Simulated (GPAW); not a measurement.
The system is TaN.

```
Ta N
1.0
     0.00000    2.21132    2.21132
     2.21132    0.00000    2.21132
     2.21132    2.21132    0.00000
Ta N
1 1
Direct
  0.50000 0.50000 0.50000
  0.00000 0.00000 0.00000
```

The cell comes from a database or a generator and needn't be the stable form of this composition.

| Quantity | Value |
| --- | --- |
| Program | GPAW 26.7.0 |
| Task | relaxation of cell and atoms |
| Functional | PBEsol |
| Dispersion | D4 |
| Potentials or basis | PAW data sets generated in the run's folder for this functional |
| Cutoff | 800 eV |
| Basis | pw |
| k mesh | 10 × 10 × 10 |
| Occupations | fermi-dirac, width 0.05 eV |
| Spin | no spin polarisation |

At the start: pressure -13.9 GPa; volume 10.81 Å³/atom.

Question: How do energy, volume and symmetry change on relaxing?

Answer: Over 4 steps the energy falls by 18.1 meV/atom and the volume is 10.37 Å³/atom (-4.1 %); space group Fm-3m (No. 225, to 0.05 Å).

The path:
| step | energy change (eV) | largest force (eV/Å) | pressure (GPa) | volume (Å³) |
| --- | --- | --- | --- | --- |
| 1 | 0.0000 | 0.0000 | -13.87 | 21.63 |
| 2 | -0.0272 | 0.0000 | -7.50 | 21.20 |
| 3 | -0.0361 | 0.0000 | 0.41 | 20.72 |
| 4 | -0.0362 | 0.0000 | -0.01 | 20.75 |

Final structure:
```yaml
crystal:
  lattice:
    - [0.00000, 2.18090, 2.18090]
    - [2.18090, 0.00000, 2.18090]
    - [2.18090, 2.18090, 0.00000]
  atoms:
    - { symbol: Ta, position: [0.50000, 0.50000, 0.50000] }
    - { symbol: N, position: [0.00000, 0.00000, 0.00000] }
```

Caveat: the real-space grid changes only in steps as the cell moves; pairwise dispersion overbinds metals, which lowers pressure and volume.

Cost: the PBEsol+D4 cell relaxation behind this (2 atoms in its input) took 2.3 min (wall time) on one thread of Arm Neoverse V2. The host was shared with other jobs.
